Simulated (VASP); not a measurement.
MnCO3: equation of state with PBE

The system is MnCO3.

```
Mn O C
1.0
     2.38890    1.37923    5.16918
    -2.38890    1.37923    5.16918
     0.00000   -2.75846    5.16918
Mn O C
2 6 2
Direct
  0.48988 0.48988 0.48988
  0.98988 0.98988 0.98988
  0.74104 0.46950 0.01014
  0.01014 0.74104 0.46950
  0.46950 0.01014 0.74104
  0.51014 0.96950 0.24104
  0.96950 0.24104 0.51014
  0.24104 0.51014 0.96950
  0.24032 0.24032 0.24032
  0.74032 0.74032 0.74032
```

The cell comes from a database or a generator and needn't be the stable form of this composition.

```
Program             : VASP 6.6.1
Task                : equation of state
Functional          : PBE
Potentials or basis : VASP PAW PBE potentials, release 64 (Mn_pv, O, C)
Cutoff              : 520 eV
k mesh              : 7 × 7 × 7
Occupations         : fermi-dirac, width 0.05 eV
Spin                : collinear spin, ferromagnetic start
Starting moments    : [4.0, 4.0, 0.0, 0.0, 0.0, 0.0, 0.0, 0.0, 0.0, 0.0] μB
```

```
Equilibrium volume                        : 10.51 Å³/atom
Bulk modulus at fixed shape and positions : 175 GPa
Pressure derivative of the bulk modulus   : 4.2
```

Energy against volume, from the lowest point:
```csv
volume (Å³/atom),energy (meV/atom)
9.606,49.07
9.810,28.13
10.015,13.36
10.219,4.17
10.423,0.00
10.628,0.38
10.832,4.85
```

All runs of the series together: 64 min on 1 thread of Intel(R) Xeon(R) Platinum 8488C (Sapphire Rapids) (shared host).

Caveat: the cell was scaled at fixed shape and fractional positions, which overstates the stiffness of a crystal with free parameters, most of all of layers and chains.
